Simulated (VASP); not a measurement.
A run of VASP 6.6.1:

File POSCAR:

```
Al2O3
1.0
    7.1144380000      0.0000000000      0.0000000000
    0.0000000000      2.9137090000      0.0000000000
   -3.0850460000      0.0000000000     13.4941800000
Al O
12 18
Direct
    0.1739020000      0.7500000000      0.0278440000
    0.5617300000      0.7500000000      0.1127430000
    0.1976210000      0.2500000000      0.2127330000
    0.8131700000      0.2500000000      0.2976120000
    0.5333400000      0.7500000000      0.4122660000
    0.1513360000      0.7500000000      0.3975700000
    0.8486640000      0.2500000000      0.6024300000
    0.4666600000      0.2500000000      0.5877340000
    0.1868300000      0.7500000000      0.7023880000
    0.8023790000      0.7500000000      0.7872670000
    0.4382700000      0.2500000000      0.8872570000
    0.8260980000      0.2500000000      0.9721560000
    0.3421000000      0.2500000000      0.0020840000
    0.6853030000      0.2500000000      0.1677770000
    0.0410290000      0.2500000000      0.0776500000
    0.3329540000      0.7500000000      0.1603020000
    0.6948710000      0.7500000000      0.3298450000
    0.0545820000      0.7500000000      0.2567980000
    0.3577630000      0.2500000000      0.3450080000
    0.0132620000      0.2500000000      0.4067730000
    0.6460960000      0.2500000000      0.4956160000
    0.3539040000      0.7500000000      0.5043840000
    0.9867380000      0.7500000000      0.5932270000
    0.6422370000      0.7500000000      0.6549920000
    0.9454180000      0.2500000000      0.7432020000
    0.3051290000      0.2500000000      0.6701550000
    0.6670460000      0.2500000000      0.8396980000
    0.9589710000      0.7500000000      0.9223500000
    0.3146970000      0.7500000000      0.8322230000
    0.6579000000      0.7500000000      0.9979160000
```

The input INCAR.step1:

```
SYSTEM = Al2O3
  PREC = Accurate
  ENCUT = 520
  ISMEAR = -1
  SIGMA = 0.02
  LREAL = Auto
  LASPH = .True.
  NELM = 100
  NBANDS = 93
  GGA = PE
  ALGO = Normal
  EDIFF = 1E-4
  LWAVE = .True.
  LCHARG = .False.
```

INCAR.step2

```
SYSTEM = Al2O3
  PREC = Accurate
  ENCUT = 520
  EDIFF = 1E-8
  ISMEAR = -1
  SIGMA = 0.02
  LREAL = Auto
  LASPH = .True.
  NELM = 100
  ALGO = Normal
  ISIF = 2
  LWAVE = .False.
  LCHARG = .False.
  METAGGA = R2SCAN
  LMIXTAU = .True.
  LEFG = .True.
  NBANDS = 93
  ISTART = 1
```

Contents of KPOINTS:

```
Automatic mesh
0
Gamma
  4 8 2
  0 0 0
```

Potentials or basis: VASP PAW PBE potentials, release 64 (Al, O).

Launch:

```bash
$ cat potpaw_PBE.64/Al/POTCAR potpaw_PBE.64/O/POTCAR > POTCAR
$ cp INCAR.step1 INCAR
$ mpirun -np 1 vasp_std > vasp.out
$ cp INCAR.step2 INCAR
$ mpirun -np 1 vasp_std > vasp.out
```

Hardware: 1 thread of Intel(R) Xeon(R) Platinum 8559C (Emerald Rapids), on a shared host.

Q: How long does it take, and how much memory?

A: Run time: 50 min on 1 thread of Intel(R) Xeon(R) Platinum 8559C (Emerald Rapids), with other jobs on the host, peak memory 0.67 GiB. Counts: scf iterations 17, k points 30.
